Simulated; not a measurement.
**NbRh, one cell by several methods**

```
Nb Rh
1.0
     2.87940    0.00000    0.00000
     0.00000    2.87940    0.00000
     0.00000    0.00000    3.85912
Nb Rh
1 1
Cartesian
  0.0000 0.0000 0.0000
  1.4397 1.4397 1.9296
```

Atom numbers follow the list: Nb1, Rh2.

The conventional cell has a = 2.879 Å, b = 2.879 Å, c = 3.859 Å, α = 90.00°, β = 90.00°, γ = 90.00°. Nb (atom 1) has 8 Rh at 2.81 Å and 4 Nb at 2.88 Å as nearest neighbours. Rh (atom 2) has 8 Nb at 2.81 Å and 4 Rh at 2.88 Å as nearest neighbours.

The geometry is COD entry 2310202, unchecked; take it as a test cell. The listed cell was then made from it by scaling, straining or moving an atom.

Methods: DFT, LDA, PAW with the program's default frozen-core files, scalar-relativistic; DFT, LDA, all-electron LAPW, scalar-relativistic.

For PAW: a Γ-centred 13×13×10 k mesh, Fermi–Dirac smearing of 0.05 eV, cutoff 420 eV, no spin polarisation; the PAW files were made with PBE, and the program remakes their frozen cores for this functional. LAPW targets a basis error of 1 meV/atom. The runs share mesh, smearing and spin set-up. Plane-wave (PAW) pressures include the program's estimate of the Pulay term.

Stress and pressure are positive in compression.

The cell's volume is scaled by 1.04.

PAW results:

| quantity | PAW |
| --- | --- |
| pressure (GPa) | -14.01 |
| stress xx (GPa) | -14.49 |
| stress zz (GPa) | -13.06 |

**Question.** What does full-potential LAPW give for the same quantities?

**Answer.** 
```json
{"quantity": "pressure (GPa)", "LAPW": "-13.99"}
{"quantity": "stress xx (GPa)", "LAPW": "-14.48"}
{"quantity": "stress zz (GPa)", "LAPW": "-13.03"}
```

Of two timed runs behind this (inputs of 2 atoms), the shorter took 4.3 s of wall time and the longer 34 s, on one thread (processor not recorded). The program was a development build.
